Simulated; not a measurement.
An input and the part of its output that reports the observables at the nuclei.

The start is an entry of the Crystallography Open Database (COD).

```yaml
crystal:
  lattice:
    - [2.576645, 1.4876266844, 4.5935333333]
    - [-2.576645, 1.4876266844, 4.5935333333]
    - [0.0, -2.9752533687, 4.5935333333]
  atoms:
    - { symbol: Li, position: [0.2909, 0.2909, 0.2909] }
    - { symbol: Li, position: [0.7909, 0.7909, 0.7909] }
    - { symbol: Ta, position: [0.0, 0.0, 0.0] }
    - { symbol: Ta, position: [0.5, 0.5, 0.5] }
    - { symbol: O, position: [0.1244, 0.3679, 0.7324] }
    - { symbol: O, position: [0.7324, 0.1244, 0.3679] }
    - { symbol: O, position: [0.3679, 0.7324, 0.1244] }
    - { symbol: O, position: [0.2324, 0.8679, 0.6244] }
    - { symbol: O, position: [0.8679, 0.6244, 0.2324] }
    - { symbol: O, position: [0.6244, 0.2324, 0.8679] }
kpoints:
  mp_grid: { grid: [7, 7, 7] }
scf:
  occupations: { method: fermi_dirac, width: 0.02 }
hamiltonian:
  xc: pbe
  pseudopotentials: { kind: paw }
output:
  forces: true
  stress: true
  populations: true
  efg:
    quadrupole_moments_barn: { Li: -0.0401, Ta: 3.17, O: -0.02558 }
    contact_densities: true
relax:
  f_tol: 0.02
  max_steps: 60
```

```sh
dft run input.yaml --threads 4 --pin off --max-ram 8192MiB --backend cpu --events-out ev --progress --plain --runs-dir out
```

The run relaxes the ions first, and the block belongs to the relaxed positions.

Of the output, the block on the nuclei alone is shown; the set-up, the SCF iterations, energies, forces and stress are cut. One atom of each set with nearly equal values is shown.

```
--- PAW observables at the nuclei: V_zz in 10²¹ V/m², potentials from the cell's mean, atoms counted from 1 ---
  atom   1  Li V_zz =    +0.095436   η = 0.0000   by run symmetry: allowed   C_q = -0.0925 MHz
            electrostatic potential = -174.072682 V   contact ρ = 94.442385 e/Å³
  atom   3  Ta V_zz =    +4.492084   η = 0.0000   by run symmetry: allowed   C_q = +344.3194 MHz
            electrostatic potential = -14486.918531 V   contact ρ = 8154543.714652 e/Å³
  atom   5  O  V_zz =    +2.030087   η = 0.7419   by run symmetry: allowed   C_q = -1.2557 MHz
            electrostatic potential = -626.014355 V   contact ρ = 2156.673224 e/Å³
```

The relaxation (6 steps) took 16 s of wall time (54 s of CPU time) and 0.59 GiB at its peak, on 4 threads of Intel Xeon 6975P-C (Granite Rapids) (x86_64; 16 cores open to the job, memory cap 8.0 GiB, no GPU), a shared host with a load of 0.5 a core.

Without spin–orbit coupling the gradients at and beside Ta can be off by some per cent, at some sites by more. With these PAW files V_zz is typically within 2 to 3 % of all-electron values, but misses above 10 % occur on Li, Ta.
